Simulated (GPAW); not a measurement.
Runs of GPAW 26.7.0 on Fe2O3 (Hematite). The structure is trigonal, space group R-3c (No. 167). The conventional cell has a = 5.038 Å, b = 5.038 Å, c = 13.772 Å, α = 90.00°, β = 90.00°, γ = 120.00°. O (site symmetry 2) is surrounded by 4 Fe at 1.95 to 2.12 Å. Fe (site symmetry 3) has 6 O at 1.95 to 2.12 Å as nearest neighbours. 

| level | potentials or basis | spin | U | cutoff (eV) | grid spacing | gap on the mesh (eV) | pressure (GPa) | moment (μB) | largest force (eV/Å) |
| --- | --- | --- | --- | --- | --- | --- | --- | --- | --- |
| PW91 | PAW data sets generated in the run's folder for this functional, pw | collinear, ferromagnetic start | - | 800 | - | none | (c) | (b) | 0.98 |
| PBE+U | GPAW PAW data sets (gpaw-data 1.2.1), pw | collinear, ferrimagnetic start | Fe d U = 8 eV | 800 | - | 3.60 | (a) | 0.00 | 0.72 |
| PBE | GPAW PAW data sets (gpaw-data 1.2.1), lcao:dzp | collinear, ferromagnetic start | - | - | 0.16 Å | none | - | 12.86 | 0.96 |
| LDA | the program's PAW data sets (release 1.2.1) made for this functional, lcao:dzp | collinear, ferromagnetic start | - | - | 0.16 Å | none | - | 10.88 | 1.08 |

Alike in all rows: task hyperfine couplings; cell as given; k mesh 7 × 7 × 7; smearing fermi-dirac 0.05 eV.

Question: Estimate the missing entries.

Answer: (a) 13.6; (b) 13.49; (c) -4.3.

Caveats: the dipolar part lacks the spin inside other atoms' spheres; semilocal functionals often make such compounds metallic where correlation or magnetic order opens a gap, which also shifts bond lengths (some runs); the real-space grid adds noise to forces (some runs); the basis of atomic orbitals isn't converged, which shifts pressures, moduli and gaps (some runs); an odd mesh through Γ misses points on the zone boundary, where band edges often lie (some runs).

A gap of «none» marks a metal or a gap under the smearing width.

Timing: 4 timed runs behind this (inputs of 10 atoms) took 11 to 24 min of wall time each, on one thread of various Arm Neoverse and Intel Xeon processors. The hosts were shared, so the times are rough.
